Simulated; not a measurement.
# CaO: from the start to rest

The start is CaO, a database entry, slightly rescaled. Where does it settle when we relax cell and atoms, and what is it like there?

The COD cell was measured well above room temperature, so it is larger than a cold one.

Program: an electronic-structure code. Level of theory: DFT, PBEsol, no spin polarisation, plane waves, PAW. These are calculated values, not measurements.

**Experimental background.**

From a printed reference work, textbook, for a bulk crystal of CaO: lattice constant a 4.8105 Å.

How close the calculation comes is told below.

## 1. The system as given

It takes space group Fm-3m (No. 225, cubic). Conventional cell: a = 5.028 Å, b = 5.028 Å, c = 5.028 Å, α = 90.00°, β = 90.00°, γ = 90.00°. Ca (site symmetry m-3m) is surrounded by 6 O at 2.51 Å. Around O (site symmetry m-3m) lie 6 Ca at 2.51 Å.

Structure file:

```
CELL_PARAMETERS angstrom
0.00000 2.51383 2.51383
2.51383 0.00000 2.51383
2.51383 2.51383 0.00000
ATOMIC_POSITIONS crystal
Ca 0.00000 0.00000 0.00000
O 0.50000 0.50000 0.50000
```

It starts from an earlier solution of the starting cell (checkpoint.read).

## 2. The relaxation

input.yaml

```yaml
crystal:
  lattice:
    - [0.0, 2.51382529, 2.51382529]
    - [2.51382529, 0.0, 2.51382529]
    - [2.51382529, 2.51382529, 0.0]
  atoms:
    - { symbol: Ca, position: [0.0, 0.0, 0.0] }
    - { symbol: O, position: [0.5, 0.5, 0.5] }
  symmetry: { tolerance: 0.0003 }
kpoints:
  mp_grid: { grid: [9, 9, 9], shift: [0, 0, 0] }
magnetization:
  spin_polarized: false
scf:
  occupations: { method: fermi_dirac, width: 0.0625 }
  lower_state_search: "off"
hamiltonian:
  pseudopotentials: { kind: paw }
  xc: pbesol
basis:
  ecutwfc: 420
  fft_grid_basis: typed
relax:
  max_steps: 40
  cell: { p_target: 0.0 }
  f_tol: 0.03
output:
  forces: true
  stress: true
  eigenvalues: true
  bader: true
  populations: true
  elf: true
  write_potential: true
  volumetric_format: npy
  dos:
    e_range: [-12, 8]
    de: 0.05
    projected: { site_lists: { Ca: [Ca], O: [O] } }
  write_density: true
checkpoint:
  read: saved_state
```

Started as:

```console
dft run input.yaml --threads 2 --pin off --max-ram 2560MiB --backend cpu --events-out ev --progress --plain --runs-dir out
```

The log of the run, shortened:

```text
Warning: checkpoint.read: basis.xc_grid differs: saved 1, current 2 (points along each axis for each point of the dense box; where the key is left out runs that use forces, runs that use the stress, dielectric runs by a finite field, finite-displacement phonons, runs of [...]
Warning: RAYON_NUM_THREADS=2 ignored (pool sized by the plan → 2); use --threads N
[...]
Pseudopotentials: kind: paw
Pseudopotential: Ca, paw, valence charge 10, recommended cutoff 420 eV (normal), Ca.paw
Pseudopotential: O, paw, valence charge 6, recommended cutoff 420 eV (normal), O.paw
Functional definition: PBEsol
[...]
Crystal: 2 atoms, lattice volume = 31.771 Å³
Basis set: ecut = 420 eV, 609 PW (Γ), exchange–correlation on 48×48×48 points (8 copies of the dense FFT grid, shifted against one another)
Bands: 12, of which v1, the nominal top of the filled ones, is band 8 counted from 1 (7 counted from 0)
Symmetry: 48 space group operations
Space group: Fm-3m (ITA 225), of the structure as read, at distance tolerance 9.5e-4 Å
k-points: 35 of 729
[...]
SCF iter   1: F=—  HF=-2357.885494 eV  |F-HF|=—  |Δ(HF+E_count)|=         —  Δρ=6.50e-4  dr2=1.14e-4  ethr=3.18e-6  ⟨swp⟩=2.2  Hψ=3797  notcnv=0
[...]
relax step   1: F+E_penalty+E_count = -2357.88555670 eV  Δ(F+E_penalty+E_count) = +0.000e0 eV  max|allowed force component| = 1.558e-29 eV/Å  Δτ_max = 0.0000 Å  P = -13.000 GPa  Ω = 31.771 Å³  (6 SCF iters, accepted)
[...]
relax step   3: F+E_penalty+E_count = -2358.11020900 eV  Δ(F+E_penalty+E_count) = -9.328e-4 eV  max|allowed force component| = 3.655e-29 eV/Å  Δτ_max = 0.0000 Å  P = +0.193 GPa  Ω = 27.138 Å³  energy of the carried Pulay correction = +1.245e-2 eV  (5 SCF iters, dr2 threshold 2.00e-7 eV, accepted)
[...]
relax step   4: F+E_penalty+E_count = -2358.11010338 eV  Δ(F+E_penalty+E_count) = +1.056e-4 eV  max|allowed force component| = 1.045e-29 eV/Å  Δτ_max = 0.0000 Å  P = -0.002 GPa  Ω = 27.184 Å³  energy of the carried Pulay correction = +1.231e-2 eV  (3 SCF iters, dr2 threshold 9.32e-8 eV, accepted)
```

## 3. The log goes on: semilocal partner

The log, continued, shortened:

```text
[...]
SCF iter   1: F=—  HF=-2358.104743 eV  |F-HF|=—  |Δ(HF+E_count)|=         —  Δρ=6.97e-4  dr2=1.85e-5  ethr=3.52e-6  ⟨swp⟩=2.5  Hψ=3807  notcnv=0
[...]
relax step   5: F+E_penalty+E_count = -2358.10478028 eV  Δ(F+E_penalty+E_count) = +5.323e-3 eV  max|allowed force component| = 3.813e-30 eV/Å  Δτ_max = 0.0000 Å  P = -0.425 GPa  Ω = 27.184 Å³  stress off target by 4.25e-1 GPa  SCF on the basis re-selected at this cell (its energy is not [...]
relax step   6: F+E_penalty+E_count = -2358.10519372 eV  Δ(F+E_penalty+E_count) = -4.134e-4 eV  max|allowed force component| = 3.681e-30 eV/Å  Δτ_max = 0.0000 Å  P = +0.010 GPa  Ω = 27.084 Å³  energy of the carried Pulay correction = +2.834e-4 eV  (3 SCF iters, dr2 threshold 2.00e-7 eV, accepted)
[...]
--- Relaxed structure (5 steps of the walk, 5 accepted, 2 SCFs on fresh bases) ---
  F+E_penalty+E_count = -2358.10492236 eV   max|allowed force component| = 7.050e-30 eV/Å   (the final SCF, on the basis selected at the relaxed cell)
  cell:  # Å, volume = 27.0835 Å³
    - [-8.662327408816336e-34, 2.383554948601901, 2.383554948601901]
    - [2.383554948601901, 1.3311659435939727e-33, 2.383554948601901]
    - [2.383554948601901, 2.383554948601901, -1.1910627079787271e-33]
  atoms:
    - { symbol: Ca, position: [-6.78348840838286e-36, 2.7932011092427925e-36, 9.177660787921645e-36] }
    - { symbol: O, position: [0.5, 0.5, 0.5] }
--- Löwdin populations: 2 sites ---
  site symbol       q [e]
     0     Ca      8.3584
     1      O      7.3171
  spilling = 0.020279 (of n_electrons = 16.000000)
--- Bader charges: 2 sites ---
  site symbol  charge [e]  shift [e]
     0     Ca      1.4620     0.0007
     1      O     -1.4620     0.0007
  estimated error of the sums over rays = 5.1e-4 e
```

It took 12 s on 2 threads of an x86-64 CPU, shared host; peak memory 0.38 GiB.

Relaxation path:

```
step  energy from step 1 (eV/cell)  largest force component (eV/Å)  pressure (GPa)  volume (Å³)
   1                        0.0000                          0.0000          -13.00        31.77
   2                       -0.2237                          0.0000           -0.69        27.35
   3                       -0.2247                          0.0000            0.19        27.14
   4                       -0.2245                          0.0000            0.00        27.18
   5                       -0.2192                          0.0000           -0.43        27.18
   6                       -0.2196                          0.0000            0.01        27.08
   7                       -0.2194                          0.0000            0.00        27.08
```

Step 1 is the start. Steps 5, 7 repeat the geometry before on a plane-wave basis chosen anew for that cell, so the energy can jump there without any move; the table keeps such jumps.

| input's cell | before | after | change |
| --- | --- | --- | --- |
| a (Å) | 3.555 | 3.371 | -5.2 % |
| b (Å) | 3.555 | 3.371 | -5.2 % |
| c (Å) | 3.555 | 3.371 | -5.2 % |
| volume (Å³/atom) | 15.89 | 13.54 | -14.8 % |

## 4. States by energy

States per cell by energy window, from dos.tsv and pdos.tsv (tetrahedra; eV from the Fermi level):

```
from    to  total   O p
-4.5  -4.0   0.26  0.20
-4.0  -3.5   1.01  0.83
-3.5  -3.0   0.67  0.58
-3.0  -2.5   2.88  2.65
-2.5  -2.0   1.11  1.05
-2.0  -1.5   0.06  0.06
-1.5  -1.0   0.00  0.00
-1.0  -0.5   0.00  0.00
-0.5   0.0   0.00  0.00
 0.0   0.5   0.00  0.00
 0.5   1.0   0.00  0.00
 1.0   1.5   0.00  0.00
 1.5   2.0   0.01  0.00
 2.0   2.5   0.10  0.00
```

On the mesh the valence top lies at -1.81 eV and the conduction bottom at 1.80 eV on this scale.

## 5. Charges

By element, from the tables in the log (a charge is positive for electrons lost): Löwdin charges also hold the electrons that the projection spills.

```
element  atoms  Bader charge (e)  Bader volume (Å³)  Löwdin charge (e)
     Ca      1             +1.46               11.7              +1.64
      O      1             -1.46               15.4              -1.32
```

Löwdin charges rest on a small set of atomic orbitals that misses 2.0 % of the electrons, so they need not add up to the cell's charge and can differ from Bader's even in sign.

## 6. Maps of the fields

Maps in the plane spanned by b and c at height 0.500 along a (axes of the input's cell), one cell: b runs left to right (10 points from zero), c bottom to top (10 points), 60° apart. Inside the augmentation spheres the fields are the smooth ones.

Valence density. Ten steps from '0' (0.07 e/Å³) to '9' (7.58 e/Å³), finer at the low end (step k begins (100^(k/10) - 1)/99 of the way up):
```
0012100000
0134431000
0246764200
0147997410
0036999630
0014799741
0002467642
0000134431
0000001210
0000000000
```

ELF. Ten even steps from '0' (0.03) to '9' (0.82):
```
0134310000
0378873000
0489998400
0389779830
0179727971
0038977983
0004899984
0000378873
0000013431
0000000000
```

Atoms within 0.2 Å of the plane, in fractions of b and c: O at (0.50, 0.50).

## 7. Summary of results

```
                                      quantity                                                                      value
                                         moves                                                                          4
                                 energy gained                                                             112.5 meV/atom
                                  largest move                                                                     0.00 Å
          space group (0.01 Å), before / after                                                              Fm-3m / Fm-3m
                                          cell  a = 3.371 Å, b = 3.371 Å, c = 3.371 Å, α = 60.00°, β = 60.00°, γ = 60.00°
                                        volume                                                    13.54 Å³/atom (-14.8 %)
                           pressure at the end                                                                   0.00 GPa
formation energy (elements from separate runs)                                                              -3.04 eV/atom
                                    gap (mesh)                                                          3.60 eV, indirect
                              least direct gap                                                                    3.98 eV
                                 Bader charges                                                        Ca +1.46, O -1.46 e
```

What this shows: The volume shrank by 14.8 %, and the atoms end where they began within the cell; the energy fell by 112.5 meV per atom. The run held to 48 symmetry operations, so a lower structure without them is not ruled out. It is gapped: 3.60 eV, with the least direct gap at 3.98 eV. A semilocal functional usually gives too small a gap. By Bader's partition Ca gives up most (+1.46 e) and O takes most (-1.46 e). Against the elements' reference phases (Ca fcc, O2 molecule; separate runs with the same functional) the formation energy is -3.04 eV per atom, which says nothing yet of rival compounds.

Against the measured lattice constant a of CaO, 4.8105 Å (a printed reference work, textbook), the calculated 4.767 Å is off by -0.9 %. The calculation has no thermal expansion or zero-point motion, which count for tenths of a per cent.
